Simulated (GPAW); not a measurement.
Runs of GPAW 26.7.0 on TaSeS. It takes space group P3m1 (No. 156, trigonal). Conventional cell: a = 3.433 Å, b = 3.433 Å, c = 6.400 Å, α = 90.00°, β = 90.00°, γ = 120.00°. Ta (site symmetry 3m) is surrounded by 3 S at 2.49 Å and 3 Se at 2.62 Å. Around Se (site symmetry 3m) lie 3 Ta at 2.62 Å. S (site symmetry 3m) is surrounded by 3 Ta at 2.49 Å. The cell comes from a database or a generator and needn't be the stable form of this composition.

| task | level | potentials or basis | cell | k mesh | band path | band points | gap on the mesh (eV) | pressure (GPa) | largest force (eV/Å) |
| --- | --- | --- | --- | --- | --- | --- | --- | --- | --- |
| band structure | r2SCAN | GPAW PAW data sets (gpaw-data 1.2.1), pw | as given | 7 × 7 × 4 | GMKGALHA,LM,KH | 80 | - | -1.6 | (b) |
| single point | PBEsol | PAW data sets generated in the run's folder for this functional, pw | atoms moved at random, drawn with an rms of 0.05 Å | 9 × 9 × 4 | - | - | none | -4.1 | 0.61 |
| single point | PBEsol | PAW data sets generated in the run's folder for this functional, pw | as given | 9 × 9 × 4 | - | - | none | -4.2 | 0.40 |
| band structure | PBEsol | PAW data sets generated in the run's folder for this functional, pw | as given | 7 × 7 × 4 | GMKGALHA,LM,KH | 80 | - | -4.2 | 0.38 |
| band structure | LDA | the program's PAW data sets (release 1.2.1) made for this functional, pw | as given | 7 × 7 × 4 | GMKGALHA,LM,KH | 80 | - | (a) | 0.61 |

Alike in all rows: no spin polarisation; cutoff (eV) 600; smearing fermi-dirac 0.05 eV.

Problem. Fill in the values left out.

Solution. (a) -7.0; (b) 0.44.

Caveats: spin-orbit coupling is left out, which moves the levels of the heavy elements (some runs); this functional lacks dispersion, which binds the layers, so the pressure and a relaxed spacing across them are unreliable (some runs); the PAW data sets were made with another functional, which shifts forces and pressure a little (some runs).

A k mesh can miss the band edges, and the runs leave out spin-orbit coupling on Se, Ta.

A gap of «none» marks a metal or a gap under the smearing width.

Wall times with 3 atoms in the input: LDA band structure, 69 s; PBEsol band structure, 70 s; PBEsol single point (2 runs), 36 s to 2 min each; r2SCAN band structure, 2.7 min. They ran on one thread of Arm Neoverse V2. The times give a sense of scale, and aren't a controlled comparison. The hosts were shared with other jobs, which can slow a run.
